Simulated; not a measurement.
**Ti2GeC: from the listed structure to its properties**

This session takes Ti2GeC and sets out to relax cell and atoms.

Computed with an electronic-structure code (DFT PBE, scalar-relativistic, plane waves, PAW, unless a step's input says otherwise).

**The experiment to reproduce.**

A printed reference work, data compilation reports, for a ceramic of Ti2GeC: lattice constant a 3.078 Å; lattice constant c 12.934 Å.

How close the calculation comes is told below.

## Step 1: The structure to begin with

The structure is hexagonal, space group P6_3/mmc (No. 194). Conventional cell: a = 3.087 Å, b = 3.087 Å, c = 12.916 Å, α = 90.00°, β = 90.00°, γ = 120.00°. Around Ti (site symmetry 3m) lie 3 C at 2.12 Å. Ge (site symmetry -6m2) has 6 Ti at 2.74 Å and 6 Ge at 3.09 Å as nearest neighbours. C (site symmetry -3m) has 6 Ti at 2.12 Å as nearest neighbours.

Structure file:

```cif
data_structure
_symmetry_space_group_name_H-M 'P 1'
_symmetry_Int_Tables_number 1
_cell_length_a 3.0873
_cell_length_b 3.0873
_cell_length_c 12.9156
_cell_angle_alpha 90.000
_cell_angle_beta 90.000
_cell_angle_gamma 120.000
_cell_volume 106.61
loop_
_atom_site_label
_atom_site_type_symbol
_atom_site_fract_x
_atom_site_fract_y
_atom_site_fract_z
_atom_site_occupancy
Ti1 Ti 0.66667 0.33333 0.58934 1
Ti2 Ti 0.33333 0.66667 0.41066 1
Ti3 Ti 0.33333 0.66667 0.08934 1
Ti4 Ti 0.66667 0.33333 0.91066 1
Ge1 Ge 0.66667 0.33333 0.25000 1
Ge2 Ge 0.33333 0.66667 0.75000 1
C1 C 0.00000 0.00000 0.50000 1
C2 C 0.00000 0.00000 0.00000 1
```

The structure comes from the Materials Project (structure only).

## Step 2: Probe: one point at the start

input.yaml reads:

```yaml
crystal:
  lattice:
    - [3.0872933698, 0.0, 0.0]
    - [-1.5436466849, 2.6736744872, 0.0]
    - [0.0, 0.0, 12.91561085]
  atoms:
    - { symbol: Ti, position: [0.66666667, 0.33333333, 0.58934092] }
    - { symbol: Ti, position: [0.33333333, 0.66666667, 0.41065908] }
    - { symbol: Ti, position: [0.33333333, 0.66666667, 0.08934092] }
    - { symbol: Ti, position: [0.66666667, 0.33333333, 0.91065908] }
    - { symbol: Ge, position: [0.66666667, 0.33333333, 0.25] }
    - { symbol: Ge, position: [0.33333333, 0.66666667, 0.75] }
    - { symbol: C, position: [0.0, 0.0, 0.5] }
    - { symbol: C, position: [0.0, 0.0, 0.0] }
basis:
  ecutwfc: 420
kpoints:
  mp_grid: { grid: [6, 6, 2] }
hamiltonian:
  xc: pbe
scf:
  occupations: { method: gaussian, width: 0.1 }
output:
  forces: true
  stress: true
  eigenvalues: true
```

Run with:

```
$ dft run input.yaml --threads 2 --pin off --max-ram 5120MiB --backend cpu --events-out ev --progress --plain --runs-dir out
```

What it wrote, shortened:

```text
[...]
SCF converged after 8 iterations
Free energy (F): -19097.008646 eV
[...]
E sigma→0 (E₀):  -19096.994507 eV
Entropy (-TS):   -0.028280 eV (-3.535 meV/atom)
Fermi energy:    14.134433 eV
[...]
--- Forces (eV/Å), atoms counted from 1 ---
  atom   1  Ti     0.00000000     0.00000000    -0.08936452
  atom   2  Ti    -0.00000000    -0.00000000     0.08936452
  atom   3  Ti     0.00000000    -0.00000000    -0.08936452
  atom   4  Ti    -0.00000000     0.00000000     0.08936452
  atom   5  Ge    -0.00000000     0.00000000    -0.00000000
  atom   6  Ge    -0.00000000    -0.00000000     0.00000000
  atom   7  C     -0.00000000     0.00000000     0.00000000
  atom   8  C     -0.00000000     0.00000000     0.00000000
[...]
--- Stress (GPa, compression-positive) ---
        1.564784      -0.000000       0.000000
       -0.000000       1.564784       0.000000
        0.000000       0.000000       1.152916
  P = ⅓ Tr σ = 1.4275 GPa (14.275 kbar)
--- Band table (eV; the first three rows and the last of 14) ---
[...]
```

Run time: 2.7 s. Hardware: 2 threads of Intel Xeon Platinum 8223CL at 3.00GHz (Skylake/Cascade Lake), shared host; peak memory 0.48 GiB.

The probe gives pressure 1.4 GPa, largest force 0.09 eV/Å, gap on this mesh none (metal). By this gap the next run takes a mesh of 15×15×4.

## Step 3: Relaxing cell and atoms

Edit input.yaml of step 2 so:

```diff
@@ -17,3 +17,3 @@
 kpoints:
-  mp_grid: { grid: [6, 6, 2] }
+  mp_grid: { grid: [15, 15, 4] }
 hamiltonian:
@@ -26 +26,10 @@
   eigenvalues: true
+  write_density: true
+  write_potential: true
+  elf: true
+  volumetric_format: npy
+relax:
+  adjacent_minimum: "off"
+  f_tol: 0.005
+  max_steps: 80
+  cell: { stress_tol: 0.05 }
```

Run with:

```
$ dft run input.yaml --threads 2 --pin off --max-ram 5120MiB --backend cpu --events-out ev --progress --plain --runs-dir out
```

What it wrote, shortened:

```text
Warning: RAYON_NUM_THREADS=2 ignored (pool sized by the plan → 2); use --threads N
[...]
Pseudopotentials: kind: paw
Pseudopotential: Ti, paw, valence charge 12, recommended cutoff 420 eV (normal), Ti.paw
Pseudopotential: Ge, paw, valence charge 14, recommended cutoff 420 eV (normal), Ge.paw
Pseudopotential: C, paw, valence charge 4, recommended cutoff 420 eV (normal), C.paw
Functional definition: PBE
[...]
Crystal: 8 atoms, lattice volume = 106.611 Å³
Basis set: ecut = 420 eV, 2059 PW (Γ), exchange–correlation on 48×48×180 points (8 copies of the dense FFT grid, shifted against one another)
Bands: 51, of which v1, the nominal top of the filled ones, is band 42 counted from 1 (41 counted from 0)
Symmetry: 24 space group operations
Space group: P63/mmc (ITA 194), of the structure as read, at distance tolerance 4.7e-5 Å
k-points: 81 of 900
[...]
  cell:  # Å, volume = 107.5415 Å³
    - [3.0887516055388873, -1.6719501632472247e-34, -4.712721609638898e-19]
    - [-1.5443758027694436, 2.6749373563766476, 2.356360804819448e-19]
    - [-1.9715547265344766e-18, -3.497279830977257e-34, 13.016059476652265]
  atoms:
    - { symbol: Ti, position: [0.6666666666666667, 0.33333333333333337, 0.5887272086799862] }
    - { symbol: Ti, position: [0.33333333333333337, 0.6666666666666667, 0.4112727913200139] }
    - { symbol: Ti, position: [0.33333333333333337, 0.6666666666666667, 0.08872720867998606] }
    - { symbol: Ti, position: [0.6666666666666667, 0.33333333333333337, 0.9112727913200139] }
    - { symbol: Ge, position: [0.6666666666666667, 0.33333333333333337, 0.24999999999999997] }
    - { symbol: Ge, position: [0.33333333333333337, 0.6666666666666667, 0.7499999999999999] }
    - { symbol: C, position: [-4.81482486096809e-35, 2.4761369476904856e-35, 0.49999999999999994] }
    - { symbol: C, position: [8.806024984907812e-35, 6.077790689785734e-35, 2.9380783052156446e-20] }
```

Wall time 59 s (2 threads of Intel Xeon Platinum 8223CL at 3.00GHz (Skylake/Cascade Lake), shared host); peak memory 0.73 GiB.

Step by step:

```csv
step,E - E(step 1) (eV/cell),largest force component (eV/Å),pressure (GPa),volume (Å³)
1,0.0000,0.0770,1.24,106.61
2,-0.0047,0.0329,-0.50,107.93
3,-0.0061,0.0009,-0.01,107.54
4,-0.0067,0.0010,0.00,107.54
```

Step 1 is the start. Step 4 repeats the geometry before it on a plane-wave basis chosen anew for that cell, so its energy need not be comparable with the rows above.

|  | before | after | change |
| --- | --- | --- | --- |
| a (Å) | 3.087 | 3.089 | 0.0 % |
| b (Å) | 3.087 | 3.089 | 0.0 % |
| c (Å) | 12.916 | 13.016 | +0.8 % |
| volume (Å³/atom) | 13.33 | 13.44 | +0.9 % |
| shortest distance (Å) | 2.123 | 2.125 | +0.1 % |
| space group (0.01 Å) | P6_3/mmc | P6_3/mmc | same |

The run keeps the 24 symmetry operations of the start, so it could not have lowered the symmetry.

Density in a lattice plane of the grid's cell (edges 3.09 and 13.02 Å, at 0.333 of the third edge), which holds Ti and Ge.

Ten even steps from ' ' (0.14 e/Å³) to '@' (42.09 e/Å³):
```
        ..  
      ..::..
            
            
            
            
            
      ..::..
        ..  
            
            
            
            
            
        @@..
            
            
            
            
            
```
Columns run along the first of these edges and rows up along the second, over one cell in 6 and 20 even steps from the bottom left corner. Atoms in the plane (fractional): Ti at (0.67, 0.59), Ti at (0.67, 0.91), Ge at (0.67, 0.25).

ELF in the same plane.

Ten even steps from '0' (0.02) to '9' (0.73):
```
383686
131818
252252
666434
444555
666434
252252
131818
383686
898212
333333
121242
212898
646545
444101
646545
212898
121242
333333
898212
```
Columns run along the first of these edges and rows up along the second, over one cell in 6 and 20 even steps from the bottom left corner. Atoms in the plane (fractional): Ti at (0.67, 0.59), Ti at (0.67, 0.91), Ge at (0.67, 0.25).

Both are smooth fields of the valence electrons: close to the nuclei they are not physical.

The highest ELF values outside the cores: 0.80 in the shell around C, 0.8 Å from C; 0.74 beside Ge, off the lines to its neighbours, 1.3 Å from Ge.

## Step 4: Results

| quantity | value |
| --- | --- |
| relaxed cell | a = 3.089 Å, b = 3.089 Å, c = 13.016 Å, α = 90.00°, β = 90.00°, γ = 120.00° |
| space group (0.01 Å) | P6_3/mmc (No. 194) |
| volume | 13.44 Å³/atom |
| formation energy (elements from runs with the same settings, not shown) | -0.82 eV/atom |

What this shows: The cell grew by 0.9 % in volume on relaxing. Against the measured lattice constant a of Ti2GeC, 3.078 Å (ceramic; a printed reference work, data compilation), the calculated 3.089 Å is off by +0.3 %. Measured lattice constant c of Ti2GeC: 12.934 Å (ceramic; a printed reference work, data compilation). This calculation gives 13.016 Å (+0.6 %). That is the cell relaxed with PBE, without thermal expansion or zero-point motion.
